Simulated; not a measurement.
The system is LaAg.

```
La Ag
1.0
     3.76000    0.00000    0.00000
     0.00000    3.76000    0.00000
     0.00000    0.00000    3.76000
La Ag
1 1
Direct
  0.50000 0.50000 0.50000
  0.00000 0.00000 0.00000
```

* Program: an electronic-structure code
* Task: relaxation of cell and atoms
* Functional: r2SCAN
* Potentials or basis: built-in PAW
* Cutoff: 500 eV (not typed: the program's choice for these potentials)
* k mesh: 7 × 7 × 7
* Occupations: fermi-dirac, width 0.05 eV
* Spin: no spin polarisation

At the start: volume 26.58 Å³/atom.

**Question.** How do energy, volume and symmetry change on relaxing?

**Answer.** It ends after 5 steps and the volume is 27.78 Å³/atom (+4.5 %); space group Pm-3m (No. 221, to 0.05 Å).

The path:
```tsv
step	energy change (eV)	largest force (eV/Å)	volume (Å³)
1	0.0000	0.0000	53.16
2	-0.0153	0.0000	56.44
3	-0.0179	0.0000	55.61
4	-0.0179	0.0000	55.55
5	-0.0187	0.0000	55.55
```

Final structure:
```xyz
2
Lattice="3.8156 0.0000 0.0000 0.0000 3.8156 0.0000 0.0000 0.0000 3.8156" Properties=species:S:1:pos:R:3 pbc="T T T"
La    1.9078    1.9078    1.9078
Ag    0.0000    0.0000    0.0000
```

Caveat: the magnetic or orbital state may not be the lowest; the plane-wave basis is chosen anew once the cell has moved, so the energies of steps on either side of that aren't comparable; the PAW data sets come from PBE, with cores solved anew for the run's functional, which leaves a small shift of forces and pressure.

The r2SCAN cell relaxation behind this (2 atoms in its input) needed 8.5 s on 2 threads of Arm Neoverse V2, with a peak memory of 0.46 GiB. Launch command: `dft run input.yaml --threads 2 --pin off --max-ram 5632MiB --backend cpu --events-out ev --progress --plain --runs-dir out`. The host was shared with other jobs. The program was a development build.
